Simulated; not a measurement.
# What is wrong with this input? (Al$_{2}$Ru)

The input below was meant for crystalline Al$_{2}$Ru, with PBEsol, plane waves and PAW.

```yaml
crystal:
  lattice:
    - [-1.56042162, 1.56042162, 4.22180559]
    - [1.56042162, -1.56042162, 4.22180559]
    - [1.56042162, 1.56042162, -4.22180559]
  atoms:
    - { symbol: Al, position: [0.65920219, 0.65920219, 0.0] }
    - { symbol: Al, position: [0.34079781, 0.34079781, 0.0] }
    - { symbol: Ru, position: [0.0, 0.0, 0.0] }
basis:
  ecutwfc: 420
kpoints:
  mp_grid: { grid: [18, 18, 18] }
hamiltonian:
  xc: pbesol
  hubbard: { sites: [{ species: Al, l: f, u_eff: 4.0 }] }
scf:
  occupations: { method: gaussian, width: 0.1 }
output:
  forces: true
  stress: true
  eigenvalues: true
```

Command:

```bash
dft run input.yaml --threads 1 --pin off --max-ram 2560MiB --backend cpu --events-out ev --progress --plain --runs-dir out
```

From the log:

```text
Error: inconsistent input (hamiltonian.hubbard.sites[].l, hamiltonian.hubbard.sites[].shell): the file of Al doesn't list 4f, and it can't be added: PBE doesn't bind the shell 4f of the free atom, whose level lies at +1.02 eV. Type an atom or ion with it (hamiltonian.pseudopotentials.projection_atoms), take another file or name another shell
```

Problem. What is wrong, and how is it cured?

Solution. The fault is a Hubbard U on a shell that the atom lacks. The term needs an orbital to project on. The cure is the entry removed.

Mended input, as a difference:

```diff
 hamiltonian:
-  hubbard: { sites: [{ species: Al, l: f, u_eff: 4.0 }] }
```

Result of the mended run: a pressure of -0.43 GPa, a largest force of 0.049 eV/Å, no gap.

The mended run took 22 s on 1 thread of Arm Neoverse V1, on a shared host, peak memory 0.49 GiB.